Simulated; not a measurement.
# SnO (P4/nmm): seeking the equilibrium cell

Where does the pressure of SnO (P4/nmm) vanish?

Program: an electronic-structure code. Level of theory: DFT r²SCAN and PBE (the runs whose input is shown use PBE), scalar-relativistic, plane waves, PAW. These are calculated values, not measurements.

The runs add the D3(BJ) dispersion term to the functional named.

## Step 1: Starting point

Symmetry: P4/nmm, No. 129, tetragonal system. The conventional cell has a = 3.799 Å, b = 3.799 Å, c = 4.841 Å, α = 90.00°, β = 90.00°, γ = 90.00°. Sn (site symmetry 4mm) has 4 O at 2.22 Å as nearest neighbours. O (site symmetry -4m2) has 4 Sn at 2.22 Å as nearest neighbours.

Coordinates:

```xyz
4
Lattice="3.7986 0.0000 0.0000 0.0000 3.7986 0.0000 0.0000 0.0000 4.8408" Properties=species:S:1:pos:R:3 pbc="T T T"
Sn    1.8993    0.0000    1.1468
Sn    0.0000    1.8993    3.6940
O     0.0000    0.0000    0.0000
O     1.8993    1.8993    0.0000
```

## Step 2: First run, at the start cell

input.yaml reads:

```yaml
crystal:
  lattice:
    - [3.7986, 0.0, 0.0]
    - [0.0, 3.7986, 0.0]
    - [0.0, 0.0, 4.8408]
  atoms:
    - { symbol: Sn, position: [0.5, 0.0, 0.2369] }
    - { symbol: Sn, position: [0.0, 0.5, 0.7631] }
    - { symbol: O, position: [0.0, 0.0, 0.0] }
    - { symbol: O, position: [0.5, 0.5, 0.0] }
basis:
  ecutwfc: 420
  ecutrho_ratio: 4
kpoints:
  mp_grid: { grid: [6, 6, 4] }
hamiltonian:
  xc: pbe
  dispersion: d3bj
scf:
  occupations: { method: gaussian, width: 0.05 }
output:
  forces: true
  stress: true
  eigenvalues: true
relax:
  f_tol: 0.03
  max_steps: 60
  cell: { stress_tol: 0.3 }
```

On the command line:

```sh
$ dft run input.yaml --threads 1 --pin off --max-ram 2560MiB --backend cpu --events-out ev --progress --plain --runs-dir out
```

The runs that follow: Another level, run 2; Volume adjusted, run 3; Next volume, run 4; Volume adjusted, run 5.

Q: Predict the outcome of this session. Wanted: volume; pressure; conventional cell; gap on the mesh.

As calculated:

| quantity | value |
| --- | --- |
| volume | 17.236 Å³/atom |
| pressure | 0.01 GPa |
| conventional cell | a = 3.795 Å, b = 3.795 Å, c = 4.787 Å, α = 90.00°, β = 90.00°, γ = 90.00° |
| gap on the mesh | 0.08 eV |

The volume went from 17.46 to 17.24 Å³/atom (-1.3 %), where 0.01 GPa is left.

**Sources of the measured values.**

The phase meant is tetragonal SnO (α-PbO type, P4/nmm). In ¹¹⁹Sn Mössbauer spectra of a reference powder, the major doublet has a quadrupole splitting of 1.38 ± 0.01 mm/s, stable from 20 to 300 K, and an isomer shift relative to BaSnO₃ that rises on cooling to 2.85 ± 0.01 mm/s at 20 K [1].

Resistivity of polycrystalline powder places the insulator–metal transition near 6 GPa, or near 5 GPa in the same paper's phase diagram [5]; earlier infrared and x-ray work quoted there gives about 5 GPa at room temperature, without structural change [5]. The superconducting onset is 1.3 K at 5.8 GPa and 1.7 K at 7.9 GPa, where zero resistivity is reached at 0.8 K [5]. By the criterion of a 10% resistivity drop, Tc peaks at 1.4 K at 9.3 GPa and falls to about 0.4 K at 16.2 GPa [5].

Tauc plots give an indirect gap of 0.68 eV from photoconductance of an ALD-grown transistor channel containing minority SnO₂, and a direct gap of 2.9 eV from absorption of an ALD film [6]. The exponent printed for the direct plot is that of an indirect gap, but the result lies near the usual direct gap of about 2.7 eV.

Unintentionally doped (001) MBE films have in-plane Seebeck coefficients at room temperature of 480 ± 45 and 523 ± 7 μV/K on YSZ(001), and 616 ± 26 μV/K for a textured film on Al₂O₃(0001), at Hall hole densities of 2.5, 3.8 and 4.8 × 10¹⁸ cm⁻³ respectively [2]. This rise with hole density is the reverse of simple single-band behaviour, so the films do not form a plain doping series.

A sputtered film annealed in air shows Raman peaks at 112.1 and 211 cm⁻¹, assigned to A1g and B1g respectively [4]; the positions are as usual, but the accepted labels are the reverse.

In mixed-valence films under copper oxide, the fitted Sn²⁺ 4d5/2 and 4d3/2 levels lie at 25.6 and 26.7 eV [4]. A calculation without spin-orbit coupling gives a single 4d level, to be compared with their weighted mean, about 0.4 eV deeper than 4d5/2.

Least secure are two XPS features of a mixed SnO₂/SnO powder: an O 1s component at 530.1 eV, which overlaps strongly with that of SnO₂, and a valence-band shoulder near 2.8 eV, attributed to Sn 5s-derived states of SnO by comparison with a summed spectrum [3].

Sources

[1] "Debye Temperature Evaluation for Secondary Battery Cathode of α-SnxFe1−xOOH Nanoparticles Derived from the 57Fe- and 119Sn-Mössbauer Spectra" (2024, doi:10.3390/ijms25052488)
[2] "Plasma-assisted molecular beam epitaxy of SnO(001) films: Metastability, hole transport properties, Seebeck coefficient, and effective hole mass" (2020, arXiv:2007.13448)
[3] "Structural and electronic phase evolution of Tin dioxide" (2016, arXiv:1606.08137)
[4] "Low Temperature Processed Complementary Metal Oxide Semiconductor (CMOS) Device by Oxidation Effect from Capping Layer" (2015, doi:10.1038/srep09617)
[5] "Superconductivity in SnO: a Nonmagnetic Analog to Fe-based Superconductors?" (2010, arXiv:1009.3787)
[6] "Defect density of states of tin oxide and copper oxide p-type thin-film transistors" (2024, arXiv:2412.09533)

Wall-clock times with 4 atoms in the input: PBE+D3(BJ) cell relaxation, 17 s; r2SCAN+D3(BJ) fixed-volume relaxation (4 runs), 73 s to 1.9 min each. They ran on one thread of Intel Xeon at 2.7 GHz. This isn't a like-for-like benchmark. The hosts were shared, so the times are rough. The program was a development build.
